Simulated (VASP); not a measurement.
# LuC2 (I4/mmm) in VASP: a series of runs, part 2 of 2

VASP 6.6.1. The steps go on from the part before.

**3. Single point, PBE**

Input file INCAR:

```
SYSTEM = LuC2
ADDGRID = .FALSE. ; ALGO = Normal
EDIFF = 1E-6 ; ENCUT = 460
GGA = PE ; ISIF = 2
ISMEAR = 0 ; LASPH = .FALSE.
LCHARG = .FALSE. ; LREAL = .FALSE.
LWAVE = .FALSE. ; NBANDS = 24
NELM = 100 ; PREC = Accurate
SIGMA = 0.05
```

Input file KPOINTS:

```
k-points
0
G
  4 4 4
  0 0 0
```

Input file POSCAR:

```
LuC2
1.0
   -1.7829560000      1.7829560000      3.0289500000
    1.7829560000     -1.7829560000      3.0289500000
    1.7829560000      1.7829560000     -3.0289500000
Lu C
1 2
Direct
    0.0000000000      0.0000000000      0.0000000000
    0.3920630000      0.3920630000      0.0000000000
    0.6079370000      0.6079370000      0.0000000000
```

Potentials or basis: VASP PAW PBE potentials, release 64 (Lu, C).

Command:

```sh
> cat potpaw_PBE.64/Lu/POTCAR potpaw_PBE.64/C/POTCAR > POTCAR
> mpirun -np 1 vasp_std > vasp.out
```

OUTCAR:

```text
SYSTEM = LuC2
   EDIFF = 1E-6
   ENCUT = 460
   GGA = PE
   ISIF = 2
   ISMEAR = 0
   LASPH = .FALSE.
   LREAL = .FALSE.
   NELM = 100
   PREC = Accurate

 Found     13 irreducible k-points:

 Following reciprocal coordinates:
            Coordinates               Weight
  0.000000  0.000000  0.000000      1.000000
  0.250000 -0.000000  0.000000      8.000000
  0.500000 -0.000000  0.000000      4.000000
  0.250000  0.250000  0.000000      8.000000
  0.500000  0.250000  0.000000     16.000000
 -0.250000  0.250000  0.000000      4.000000
   k-points           NKPTS =     13   k-points in BZ     NKDIM =     13   number of bands    NBANDS=     24
   number of dos      NEDOS =    301   number of ions     NIONS =      3
   total plane-waves  NPLWV =  21952
   dimension x,y,z NGX =    28 NGY =   28 NGZ =   28
   dimension x,y,z NGXF=    56 NGYF=   56 NGZF=   56
   ions per type =               1   2
   NGX,Y,Z   is equivalent  to a cutoff of  11.81, 11.81, 11.81 a.u.
   NGXF,Y,Z  is equivalent  to a cutoff of  23.62, 23.62, 23.62 a.u.
 SYSTEM =  LuC2
   PREC   = accura    normal or accurate (medium, high low for compatibility)
   ISTART =      0    job   : 0-new  1-cont  2-samecut
   ICHARG =      2    charge: 1-file 2-atom 10-const
   ISPIN  =      1    spin polarized calculation?
   LNONCOLLINEAR =      F non collinear calculations
[... 56 lines left out ...]
 cond. band min:       5.0153010442   @ k =   0.2500  -0.0000   0.0000
 fundamental gap:      0.6316888181
 Fermi energy:         4.9744167713

 k-point     1 :       0.0000    0.0000    0.0000
  band No.  band energies     occupation
      1     -51.6182      2.00000
      2     -22.3115      2.00000
      3     -22.3115      2.00000
      4     -22.0907      2.00000
      5     -11.4818      2.00000
      6      -1.7154      2.00000
[... 151 lines left out ...]
     23      13.8640      0.00000
     24      14.2694      0.00000

 [... further k-points ...]

------------------------ aborting loop because EDIFF is reached ----------------------------------------

  FORCE on cell =-STRESS in cart. coord.  units (eV):
  Direction    XX          YY          ZZ          XY          YZ          ZX
  --------------------------------------------------------------------------------------
  -------------------------------------------------------------------------------------
  Total       -0.1167361     -0.1167361      0.3539709      0.0000000      0.0000000      0.0000000
  in kB       -4.8560406     -4.8560406     14.7246458      0.0000000      0.0000000      0.0000000
  external PRESSURE =       1.6708548 kB  Pullay stress =       0.0000000 kB

 VOLUME and BASIS-vectors are now :
 -----------------------------------------------------------------------------
  energy-cutoff  :      460.00
  volume of cell :       38.52
      direct lattice vectors                 reciprocal lattice vectors
    -1.782956000  1.782956000  3.028950000     0.000000000  0.280433168  0.165073705
     1.782956000 -1.782956000  3.028950000     0.280433168  0.000000000  0.165073705
     1.782956000  1.782956000 -3.028950000     0.280433168  0.280433168  0.000000000

 POSITION                                       TOTAL-FORCE (eV/Angst)
 -----------------------------------------------------------------------------------
      0.00000      0.00000      0.00000        -0.000000     -0.000000      0.000000
      0.00000      0.00000      2.37508         0.000000      0.000000      0.237443
      0.00000      0.00000      3.68282        -0.000000     -0.000000     -0.237443
 -----------------------------------------------------------------------------------
    total drift:                               -0.000000      0.000000      0.000000

  FREE ENERGIE OF THE ION-ELECTRON SYSTEM (eV)
  ---------------------------------------------------
  free  energy   TOTEN  =       -23.3835650715 eV

  energy  without entropy=      -23.3817219963  energy(sigma->0) =      -23.38264353
```

stdout:

```text
POSCAR found type information on POSCAR LuC
 POSCAR found :  2 types and       3 ions
 scaLAPACK will be used
 LDA part: xc-table for (Slater+PW92), standard interpolation
 POSCAR, INCAR and KPOINTS ok, starting setup
 FFT: planning ... GRIDC
 FFT: planning ... GRID_SOFT
 FFT: planning ... GRID
 WAVECAR not read
 entering main loop
```

It took 10 s on 1 thread of Intel Xeon Platinum 8488C (Sapphire Rapids), shared host; peak memory 0.16 GiB.

These settings aren't checked as converged: the numbers below hold their error.

What came out:

```yaml
Free_energy: -23.3836 eV
Pressure: 0.2 GPa
Largest_force: 0.237 eV/Å
Band_gap_on_the_k_mesh: none (metal or under the smearing width)
```

Caveat: the k mesh is coarse (spacing up to 0.62 Å⁻¹), so the values aren't converged; the cutoff is under 1.25 times the usual one of these potentials, so pressure, stress and relaxed cells hold a basis-set (Pulay) error.

**4. Single point, PBE**

INCAR is that of step 3.

KPOINTS is that of step 3.

Input file POSCAR:

```
LuC2
1.0
   -1.7829560000      1.7829560000      3.0289500000
    1.7829560000     -1.7829560000      3.0289500000
    1.7829560000      1.7829560000     -3.0289500000
Lu C
1 2
Direct
    0.0007810000     -0.0131360000      0.0000970000
    0.4035350000      0.3590860000     -0.0366100000
    0.5935270000      0.5962410000     -0.0224560000
```

Potentials or basis: VASP PAW PBE potentials, release 64 (Lu, C).

Command:

```sh
> cat potpaw_PBE.64/Lu/POTCAR potpaw_PBE.64/C/POTCAR > POTCAR
> mpirun -np 1 vasp_std > vasp.out
```

OUTCAR:

```text
SYSTEM = LuC2
   EDIFF = 1E-6
   ENCUT = 460
   GGA = PE
   ISIF = 2
   ISMEAR = 0
   LASPH = .FALSE.
   LREAL = .FALSE.
   NELM = 100
   PREC = Accurate

 Found     36 irreducible k-points:

 Following reciprocal coordinates:
            Coordinates               Weight
  0.000000  0.000000  0.000000      1.000000
  0.250000 -0.000000  0.000000      2.000000
 -0.000000  0.250000  0.000000      2.000000
 -0.000000  0.250000 -0.250000      2.000000
  0.250000 -0.000000 -0.250000      2.000000
  0.500000 -0.000000  0.000000      1.000000
   k-points           NKPTS =     36   k-points in BZ     NKDIM =     36   number of bands    NBANDS=     24
   number of dos      NEDOS =    301   number of ions     NIONS =      3
   total plane-waves  NPLWV =  21952
   dimension x,y,z NGX =    28 NGY =   28 NGZ =   28
   dimension x,y,z NGXF=    56 NGYF=   56 NGZF=   56
   ions per type =               1   2
   NGX,Y,Z   is equivalent  to a cutoff of  11.81, 11.81, 11.81 a.u.
   NGXF,Y,Z  is equivalent  to a cutoff of  23.62, 23.62, 23.62 a.u.
 SYSTEM =  LuC2
   PREC   = accura    normal or accurate (medium, high low for compatibility)
   ISTART =      0    job   : 0-new  1-cont  2-samecut
   ICHARG =      2    charge: 1-file 2-atom 10-const
   ISPIN  =      1    spin polarized calculation?
   LNONCOLLINEAR =      F non collinear calculations
[... 56 lines left out ...]
 cond. band min:       4.9817793301   @ k =  -0.0000   0.2500   0.0000
 fundamental gap:      0.5561158164
 Fermi energy:         4.9798809576

 k-point     1 :       0.0000    0.0000    0.0000
  band No.  band energies     occupation
      1     -51.6599      2.00000
      2     -22.3621      2.00000
      3     -22.3604      2.00000
      4     -22.1211      2.00000
      5     -11.7594      2.00000
      6      -1.7871      2.00000
[... 151 lines left out ...]
     23      11.5414      0.00000
     24      12.9994      0.00000

 [... further k-points ...]

------------------------ aborting loop because EDIFF is reached ----------------------------------------

  FORCE on cell =-STRESS in cart. coord.  units (eV):
  Direction    XX          YY          ZZ          XY          YZ          ZX
  --------------------------------------------------------------------------------------
  -------------------------------------------------------------------------------------
  Total        0.1337994      0.1313012      3.9876018      0.0082194     -0.2920075      0.6632036
  in kB        5.5658479      5.4619288    165.8780866      0.3419158    -12.1470614     27.5882491
  external PRESSURE =      58.9686211 kB  Pullay stress =       0.0000000 kB

 VOLUME and BASIS-vectors are now :
 -----------------------------------------------------------------------------
  energy-cutoff  :      460.00
  volume of cell :       38.52
      direct lattice vectors                 reciprocal lattice vectors
    -1.782956000  1.782956000  3.028950000     0.000000000  0.280433168  0.165073705
     1.782956000 -1.782956000  3.028950000     0.280433168  0.000000000  0.165073705
     1.782956000  1.782956000 -3.028950000     0.280433168  0.280433168  0.000000000

 POSITION                                       TOTAL-FORCE (eV/Angst)
 -----------------------------------------------------------------------------------
      1.75832     -1.75797      2.99123        -0.573780     -0.336709      0.547604
      1.63843      1.79693     -0.60812         0.544419      0.006597     -3.563247
      1.74776      1.73808      0.64282         0.029361      0.330111      3.015643
 -----------------------------------------------------------------------------------
    total drift:                               -0.000122      0.000093     -0.000839

  FREE ENERGIE OF THE ION-ELECTRON SYSTEM (eV)
  ---------------------------------------------------
  free  energy   TOTEN  =       -23.2325598780 eV

  energy  without entropy=      -23.2315539727  energy(sigma->0) =      -23.23205693
```

OSZICAR:

```text
N       E                     dE             d eps       ncg     rms          rms(c)
DAV:   1     0.142398163018E+03    0.14240E+03   -0.12163E+04  2368   0.401E+03
DAV:   2    -0.126240932341E+02   -0.15502E+03   -0.14503E+03  2072   0.473E+02
DAV:   3    -0.260107757508E+02   -0.13387E+02   -0.13207E+02  2120   0.894E+01
DAV:   4    -0.265089691586E+02   -0.49819E+00   -0.49702E+00  2112   0.165E+01
DAV:   5    -0.265274219686E+02   -0.18453E-01   -0.18450E-01  2416   0.315E+00    0.110E+01
DAV:   6    -0.233694779126E+02    0.31579E+01   -0.63783E+00  2784   0.437E+01    0.512E+00
DAV:   7    -0.232468976011E+02    0.12258E+00   -0.15961E+00  2680   0.149E+01    0.247E+00
DAV:   8    -0.232337956180E+02    0.13102E-01   -0.96718E-02  2592   0.469E+00    0.870E-01
DAV:   9    -0.232322853759E+02    0.15102E-02   -0.15077E-02  2840   0.161E+00    0.106E-01
DAV:  10    -0.232325200515E+02   -0.23468E-03   -0.10596E-03  2720   0.526E-01    0.527E-02
DAV:  11    -0.232325592565E+02   -0.39205E-04   -0.17072E-04  2680   0.215E-01    0.764E-03
DAV:  12    -0.232325598780E+02   -0.62149E-06   -0.78892E-06  2680   0.561E-02
   1 F= -.23232560E+02 E0= -.23232057E+02  d E =-.100591E-02
```

Wall time 24 s (1 thread of Intel Xeon Platinum 8488C (Sapphire Rapids), shared host); peak memory 0.17 GiB.

These settings aren't checked as converged: the numbers below hold their error.

Results:

* Free energy: -23.2326 eV
* Pressure: 5.9 GPa
* Largest force: 3.605 eV/Å
* Band gap on the k mesh: none (metal or under the smearing width)

Caveat: the k mesh is coarse (spacing up to 0.62 Å⁻¹), so the values aren't converged; the cutoff is under 1.25 times the usual one of these potentials, so pressure, stress and relaxed cells hold a basis-set (Pulay) error; the standard files for N, O and F lose accuracy on very short bonds.
